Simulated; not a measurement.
TeH₆O₆, one structure, two calculations

Cell: a computed structure from the Materials Project (it need not be an observed phase).

Space group Fmm2 (No. 42); a = 7.7867, b = 8.9067, c = 7.4029 Å.

| site | Wyckoff | site symmetry | x | y | z |
| --- | --- | --- | --- | --- | --- |
| Te | 4a | mm2 | 0.5000 | 0.5000 | 0.9759 |
| H2 | 8c | m.. | 0.5000 | 0.2568 | 0.6154 |
| H3 | 8d | .m. | 0.3165 | 0.5000 | 0.6037 |
| H4 | 8d | .m. | 0.3907 | 0.5000 | 0.3422 |
| O8 | 4a | mm2 | 0.5000 | 0.5000 | 0.7269 |
| O9 | 8c | m.. | 0.5000 | 0.2174 | 0.4911 |
| O10 | 8d | .m. | 0.2521 | 0.5000 | 0.4861 |
| O11 | 4a | mm2 | 0.5000 | 0.5000 | 0.2618 |

One atom of each set is listed; the run and its k-mesh use a cell of 13 atoms with edges of 5.79, 5.37, 5.92 Å.

First run. Level of theory: DFT, PBE, plane waves and PAW, scalar-relativistic, 420 eV cutoff, Γ-centred 5×5×5 k-points, Fermi–Dirac smearing 0.02 eV.

| site | V_zz (10²¹ V/m²) | η |
| --- | --- | --- |
| Te | 7.24 | 0.62 |
| H2 | 3.75 | 0.10 |
| H3 | 2.87 | 0.14 |
| H4 | 1.93 | 0.32 |
| O8 | 14.21 | 0.23 |
| O9 | -15.45 | 0.80 |
| O10 | -14.82 | 0.67 |
| O11 | -15.85 | 0.03 |

Second run. The same atoms and settings, except that spin–orbit coupling is included (fully relativistic PAW files).

Task: What does the second run give?

Result: 

```json
{"site": "Te", "V_zz": "7.25", "η": "0.60", "change of V_zz": "+0.01"}
{"site": "H2", "V_zz": "3.75", "η": "0.10", "change of V_zz": "0.00"}
{"site": "H3", "V_zz": "2.87", "η": "0.14", "change of V_zz": "0.00"}
{"site": "H4", "V_zz": "1.93", "η": "0.32", "change of V_zz": "0.00"}
{"site": "O8", "V_zz": "14.26", "η": "0.23", "change of V_zz": "+0.05"}
{"site": "O9", "V_zz": "-15.47", "η": "0.80", "change of V_zz": "-0.02"}
{"site": "O10", "V_zz": "-14.83", "η": "0.67", "change of V_zz": "-0.01"}
{"site": "O11", "V_zz": "-15.86", "η": "0.03", "change of V_zz": "-0.01"}
```

The largest change of V_zz is on O8, from 14.21 to 14.26.

The lattice is static: at room temperature water may turn and average the couplings of its hydrogen.

Run times: of two timed runs behind this (inputs of 13 atoms), the shorter needed 27 s of wall time and the longer 2.8 min, on one thread of Arm Neoverse V1. Launch command: `dft run input.yaml --threads 1 --pin off --max-ram 2560MiB --backend cpu --events-out ev --progress --plain --runs-dir out`. The hosts were shared, so the times are rough. The program was a development build.
